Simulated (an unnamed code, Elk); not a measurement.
CuPt: density and ELF between two neighbours

```yaml
crystal:
  lattice:
    - [1.36230, 0.78652, 4.24445]
    - [-1.36230, 0.78652, 4.24445]
    - [0.00000, -1.57305, 4.24445]
  atoms:
    - { symbol: Cu, position: [0.00000, 0.00000, 0.00000] }
    - { symbol: Pt, position: [0.50000, 0.50000, 0.50000] }
```

Atoms are numbered in the order listed.

Conventional cell: a = 2.725 Å, b = 2.725 Å, c = 12.733 Å, α = 90.00°, β = 90.00°, γ = 120.00°. Around Cu (atom 1) lie 6 Pt at 2.64 Å and 6 Cu at 2.72 Å. Pt (atom 2) is surrounded by 6 Cu at 2.64 Å and 6 Pt at 2.72 Å.

Structure from Materials Project entry mp-644311 (possibly hypothetical), not relaxed further.

Spin polarisation is left out, and whether a magnetic state lies lower isn't shown here.

No spin–orbit coupling, which matters for the heavy atoms here.

These are results of Elk 11.2.3 with local patches, DFT, PBE, all-electron APW+lo, Dirac cores, scalar-relativistic bands, not measurements.

Numerical set-up: a Γ-centred 14×14×14 k mesh, Fermi–Dirac smearing of 0.0816 eV, R·Kmax = 8 on the mean sphere radius, lmax = 10, no spin polarisation; the unnamed code's LAPW agrees with Elk's plain run of this crystal in finding no gap (where the two part, Elk's levels and gaps are left out).

The line runs from the nucleus of Cu1 to its nearest neighbour, Pt2 or a periodic image of it, 2.642 Å away.

Sphere radii: Cu 2.03, Pt 2.37 bohr.

The ELF can kink where the line crosses a sphere's surface.

Rows next to the minimum are withheld:

```
x (Å)  density (e/Å³)   ELF
0.090             753  0.80
0.179            86.2  0.21
0.269              44  0.58
0.358            25.3  0.77
0.448            12.4  0.72
0.537            5.79  0.59
0.627            2.81  0.42
0.716            1.47  0.27
0.806           0.852  0.19
1.612            0.74  0.34
1.701            1.07  0.38
1.791            1.66  0.45
1.880            2.68  0.54
1.970            4.48  0.61
2.060            7.57  0.62
2.149            12.8  0.50
2.239              24  0.33
2.328            69.1  0.47
2.418             251  0.72
2.507             619  0.28
```

(1) Where is the density lowest on the line, and how low?

Results:

(1) 0.33 e/Å³, about 1.21 Å from Cu1, where the ELF is 0.22.

Wall-clock times with 2 atoms in the input: unnamed code, 1.9 min on one thread of Intel Xeon 6975P-C (Granite Rapids). The times give a sense of scale. Some hosts were shared, so the times are rough. The unnamed code was a development build.
